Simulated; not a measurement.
TiAl₃: a faulty run and its cure

Someone meant to compute TiAl₃ with r2SCAN, plane waves and PAW and wrote this input.

```yaml
crystal:
  lattice:
    - [2.839677, 0.0, 0.0]
    - [0.0, 4.681264, 0.0]
    - [0.0, 0.0, 4.900742]
  atoms:
    - { symbol: Ti, position: [0.0, 0.5, 0.165916] }
    - { symbol: Al, position: [0.5, 0.5, 0.667271] }
    - { symbol: Al, position: [0.5, 0.0, 0.330912] }
    - { symbol: Al, position: [0.0, 0.0, 0.8359] }
basis:
  ecutwfc: 500
kpoints:
  mp_grid: { grid: [1, 1, 1] }
hamiltonian:
  xc: r2scan
scf:
  occupations: { method: gaussian, width: 0.1 }
output:
  forces: true
  stress: true
  eigenvalues: true
```

Command:

```bash
dft run input.yaml --threads 1 --pin off --max-ram 2560MiB --backend cpu --events-out ev --progress --plain --runs-dir out
```

From the log (HF is the Harris–Foulkes energy, dr2 the density residual in eV):

```text
Pseudopotential: Al, paw, valence charge 3, recommended cutoff 500 eV (meta_gga)
Crystal: 4 atoms, lattice volume = 65.147 Å³
Basis set: ecut = 500 eV, 1651 PW (Γ), exchange–correlation on 96×144×144 points (64 copies of the dense FFT grid, shifted against one another)
Bands: 15, of which v1, the nominal top of the filled ones, is band 11 counted from 1 (10 counted from 0)
Symmetry: 4 space group operations
Space group: Pmm2 (ITA 25), of the structure as read, at distance tolerance 4.0e-5 Å
k-points: 1
PAW frozen core: Ti, regenerated for the run's functional (the file was generated under x = pbe(κ = 0.804, μ = 0.2195), c = pbe(β = 0.0667))
PAW frozen core: Al, regenerated for the run's functional (the file was generated under x = pbe(κ = 0.804, μ = 0.2195), c = pbe(β = 0.0667))
Initial density: superposition of atomic densities, corrected by the library's trained network
SCF iter   1: HF=-4134.795783 eV  Δρ=4.16e-2  dr2=1.18e0  dr2_τ=4.59e-2
SCF iter   2: HF=-4135.052911 eV  Δρ=4.26e-2  dr2=2.01e0  dr2_τ=5.31e-2
SCF iter   3: HF=-4134.853684 eV  Δρ=2.04e-2  dr2=3.89e-1  dr2_τ=1.10e-2
SCF iter   4: HF=-4134.818988 eV  Δρ=7.82e-3  dr2=4.35e-2  dr2_τ=4.62e-4
   ...
SCF iter   7: HF=-4134.819789 eV  Δρ=5.24e-5  dr2=1.21e-6  dr2_τ=7.81e-8
SCF iter   8: HF=-4134.819790 eV  Δρ=1.99e-5  dr2=2.04e-7  dr2_τ=8.87e-9
SCF iter   9: F=-4134.819790 eV  HF=-4134.819790 eV  Δρ=4.86e-6  dr2=3.83e-8  dr2_τ=6.73e-10
SCF 1 converged in 9 iterations: F = -4134.819790 eV  dr2 = 3.83e-8
SCF converged after 9 iterations
Free energy (F): -4134.819790 eV
E sigma→0 (E₀):  -4134.791553 eV
Entropy (-TS):   -0.056475 eV (-14.119 meV/atom)
Fermi energy:    8.696385 eV
--- Forces (eV/Å), atoms counted from 1 ---
  atom   1  Ti     0.00000000     0.00000000    -0.96435799
  atom   2  Al     0.00000000     0.00000000    -0.47075683
  atom   3  Al     0.00000000     0.00000000     3.00594443
  atom   4  Al     0.00000000     0.00000000    -1.57088060
--- Stress (GPa, compression-positive) ---
     -106.613150       0.000000       0.000000
        0.000000      36.373400       0.000000
        0.000000       0.000000      37.649323
  P = ⅓ Tr σ = -10.8635 GPa (-108.635 kbar)
```

Question: Which fault does the input hold?
A. One k-point for a metal
B. A smearing that washes the moments out
C. Starting moments far too small
D. A key that the program doesn't know
E. An SCF threshold too tight for the iterations allowed

Answer: A. One point can't sample a Fermi surface. The cure is a converged mesh.

Fix:

```diff
 kpoints:
-  mp_grid: { grid: [1, 1, 1] }
+  mp_grid: { grid: [14, 10, 10] }
```

With the mended input the run converges and gives a pressure of -2.17 GPa, a largest force of 0.040 eV/Å, no gap. The faulty run's energy lay 2.04 eV per atom lower.

The mended run took 2 min on 1 thread of Intel(R) Xeon(R) Processor @ 2.50GHz (Skylake/Cascade Lake), with other jobs on the host, peak memory 0.76 GiB.

This form isn't the usual stable structure of the compound.